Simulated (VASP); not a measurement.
Set up this calculation in VASP 6.6.1, as the native input.

- Task: single point
- Functional: LDA
- Potentials or basis: VASP PAW LDA potentials, release 64 (B, P)
- Cutoff: 520 eV
- k mesh: 12 × 12 × 6
- Occupations: gaussian, width 0.05 eV
- Spin: no spin polarisation
- Dipole correction: no
- Further INCAR settings: ALGO = Normal; EDIFF = 1e-07; NBANDS = 16

The structure of BP lies in POSCAR:

```
BP
1.0
    3.1883156361      0.0000000000      0.0000000000
   -1.5941578181      2.7611623362      0.0000000000
    0.0000000000      0.0000000000      5.2900735300
B P
2 2
Direct
    0.6666666667      0.3333333333      0.5169477528
    0.3333333333      0.6666666667      0.0169477528
    0.6666666667      0.3333333333      0.8745926600
    0.3333333333      0.6666666667      0.3745926600
```

Measurements of this composition are mostly on another form, of space group No. 216.

The cell isn't the ideal one: all B atoms moved +0.087 Å, as atom 1 along Cartesian [0 0 1].

One way to write it, as run:

INCAR

```
PREC = Accurate ; ENCUT = 520
EDIFF = 1E-7 ; ISMEAR = 0
SIGMA = 0.05 ; LREAL = F
LASPH = T ; NELM = 100
ALGO = Normal ; ISIF = 2
LWAVE = F ; LCHARG = F
NBANDS = 16
```

KPOINTS

```
Automatic mesh
0
Gamma
  12 12 6
```

Potentials or basis: VASP PAW LDA potentials, release 64 (B, P).

Run with:

```sh
$ cat potpaw_LDA.64/B/POTCAR potpaw_LDA.64/P/POTCAR > POTCAR
$ mpirun -np 1 vasp_std > vasp.out
```

Results of the run:

| Property | Result |
| --- | --- |
| Pressure | -4.5 GPa |
| Largest force | 1.807 eV/Å |
| Band gap on the k mesh | 0.04 eV, indirect (least direct gap 2.11 eV) |

Caveat: forces of over 1 eV/Å show positions far from the minimum, so gaps and moduli don't describe the material at rest.

Run time: 41 s on 1 thread of Intel(R) Xeon(R) Platinum 8175M CPU @ 2.50GHz (Skylake/Cascade Lake), on a shared host, peak memory 0.16 GiB.
